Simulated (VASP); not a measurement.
YCu:

```
CELL_PARAMETERS angstrom
3.45812 0.00000 0.00000
0.00000 3.45812 0.00000
0.00000 0.00000 3.45812
ATOMIC_POSITIONS crystal
Y 0.00000 0.00000 0.00000
Cu 0.50000 0.50000 0.50000
```

The cell comes from a database or a generator and needn't be the stable form of this composition.

```yaml
Program: VASP 6.6.1
Task: relaxation of cell and atoms
Functional: PBEsol
Potentials_or_basis: VASP PAW PBE potentials, release 64 (Y_sv, Cu)
Cutoff: 600 eV
k_mesh: 6 × 6 × 6
Occupations: fermi-dirac, width 0.05 eV
Spin: spin-orbit coupling, no magnetisation
```

At the start: pressure -1.9 GPa; volume 20.68 Å³/atom.

Where does the relaxation end?

Over 6 steps the energy falls by 3.1 meV/atom and the volume is 20.17 Å³/atom (-2.5 %); space group Pm-3m (No. 221, to 0.05 Å).

Step by step:
```tsv
step	energy change (eV)	largest force (eV/Å)	pressure (GPa)	volume (Å³)
1	0.0000	0.0000	-1.92	41.35
2	-0.0052	0.0000	0.99	39.89
3	-0.0063	0.0000	0.10	40.32
4	-0.0062	0.0000	-0.15	40.37
5	-0.0063	0.0000	-0.17	40.34
6	-0.0063	0.0000	-0.08	40.33
```

Final structure:
```
Y Cu
1.0
     3.42942    0.00000    0.00000
     0.00000    3.42942    0.00000
     0.00000    0.00000    3.42942
Y Cu
1 1
Direct
  0.00000 0.00000 0.00000
  0.50000 0.50000 0.50000
```

Caveat: the PAW data sets were made with another functional, which shifts forces and pressure a little.

Run time: the PBEsol cell relaxation with spin-orbit coupling behind this (2 atoms in its input) took 8.9 min of wall time on one MPI rank of Intel Xeon Platinum 8375C (Ice Lake). The command was `mpirun -np 1 vasp_ncl > vasp.out`. The host was shared, so the time is rough.
